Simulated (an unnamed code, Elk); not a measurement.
**Band structure of BeSe**

```yaml
crystal:
  lattice:
    - [0.00000, 2.53500, 2.53500]
    - [2.53500, 0.00000, 2.53500]
    - [2.53500, 2.53500, 0.00000]
  atoms:
    - { symbol: Be, position: [0.00000, 0.00000, 0.00000] }
    - { symbol: Se, position: [0.75000, 0.75000, 0.75000] }
```

Atoms are numbered in the order listed.

The cell comes from COD entry 9008837, which wasn't checked; take it as a given geometry. It differs from other determinations.

Level of theory: DFT, TB-mBJ exchange potential with LDA correlation, all-electron APW+lo, Dirac cores, scalar-relativistic bands in Elk 11.2.3 with local patches.

Numerical set-up: a Γ-centred 8×8×8 k mesh, Fermi–Dirac smearing of 0.0136 eV, R·Kmax = 8 on the mean sphere radius, lmax = 10, no spin polarisation; the unnamed code's LAPW agrees with Elk's plain run of this crystal within 0.15 eV in the gap (where the two part, Elk's levels and gaps are left out).

Points in fractions of the reciprocal vectors of this cell: Γ (0, 0, 0), X (-0.5, -0.5, 0), U (-0.375, -0.375, 0.25), K (-0.375, 0, 0.375), L (0, 0, 0.5), W (-0.5, -0.25, 0.25). The path joins them by straight lines in the order Γ–X–U–K–Γ–L–W–X; legs that retrace an earlier one aren't tabulated. Energies are in eV from the top of the valence band.

(1) Metal or insulator at this level of theory?

(2) Tabulate bands 6 to 12, counted from the lowest band of the run, along the path.

(3) What is the character of the state at the top of the valence band on the path?

(4) What is the character of the state at the bottom of the conduction band on the path?

## Answers

(1) An insulator or semiconductor: gap 3.44 eV, indirect from Γ to X (-0.5, -0.5, 0).

(2) 
```
k (1/Å)  point  band 6  band 7  band 8  band 9  band 10  band 11  band 12
   0.00      Γ  -13.83    0.00    0.00    0.00     5.80     5.80     5.80
   0.25         -13.69   -0.69   -0.40   -0.40     5.45     6.45     6.45
   0.50         -13.29   -2.09   -1.20   -1.20     4.88     7.22     8.00
   0.74         -12.71   -3.53   -1.95   -1.95     4.24     5.93     9.95
   0.99         -12.14   -4.65   -2.45   -2.45     3.68     5.04    12.02
   1.24      X  -11.88   -5.10   -2.62   -2.62     3.44     4.77    13.34
   1.39         -11.87   -5.05   -2.88   -2.57     3.68     5.05    12.92
   1.53         -11.87   -4.89   -3.43   -2.42     4.11     6.01    11.97
   1.68      U  -11.90   -4.67   -3.96   -2.18     4.51     7.55    10.88
   1.87         -11.92   -4.64   -3.89   -2.35     5.23     8.19     9.35
   2.06         -11.93   -4.67   -3.68   -2.62     6.51     7.28     9.27
   2.25         -11.92   -4.64   -3.89   -2.35     5.23     8.19     9.35
   2.44      K  -11.90   -4.67   -3.96   -2.18     4.51     7.55    10.88
   2.70         -12.13   -4.64   -3.74   -1.58     5.32     9.04     9.56
   2.96         -12.65   -4.12   -2.73   -0.90     6.14     7.60     7.96
   3.23         -13.24   -2.79   -1.54   -0.36     6.25     6.59     6.90
   3.49         -13.67   -1.05   -0.47   -0.08     5.82     5.99     6.22
   3.75      Γ  -13.83    0.00    0.00    0.00     5.80     5.80     5.80
   3.97         -13.72   -0.84   -0.13   -0.13     5.71     6.04     6.04
   4.18         -13.43   -2.47   -0.44   -0.44     5.58     6.53     6.53
   4.39         -13.00   -4.07   -0.75   -0.75     5.45     6.79     6.79
   4.61         -12.57   -5.25   -0.97   -0.97     5.35     6.74     6.74
   4.82      L  -12.38   -5.69   -1.05   -1.05     5.32     6.69     6.69
   5.04         -12.31   -5.56   -1.66   -1.25     5.83     6.49     7.31
   5.26         -12.13   -5.19   -2.81   -1.82     6.26     6.56     9.33
   5.48         -11.93   -4.67   -3.68   -2.62     6.51     7.28     9.27
   5.70      W  -11.84   -4.43   -3.77   -3.21     6.82     8.04     8.37
   5.91         -11.85   -4.70   -3.39   -3.08     5.41     6.57    10.13
   6.11         -11.87   -4.99   -2.86   -2.79     3.99     5.27    12.41
   6.32      X  -11.88   -5.10   -2.62   -2.62     3.44     4.77    13.34
```

(3) Se p 60 %, Be p 4 % inside the spheres, with 34 % between them (or in higher l).

(4) Se d 8 %, Be p 7 %, Se s 6 % inside the spheres, with 78 % between them (or in higher l).

Wall-clock times with 2 atoms in the input: unnamed code, 12 s on one thread (processor not recorded). Each time covers all that its run computed. The unnamed code was a development build.
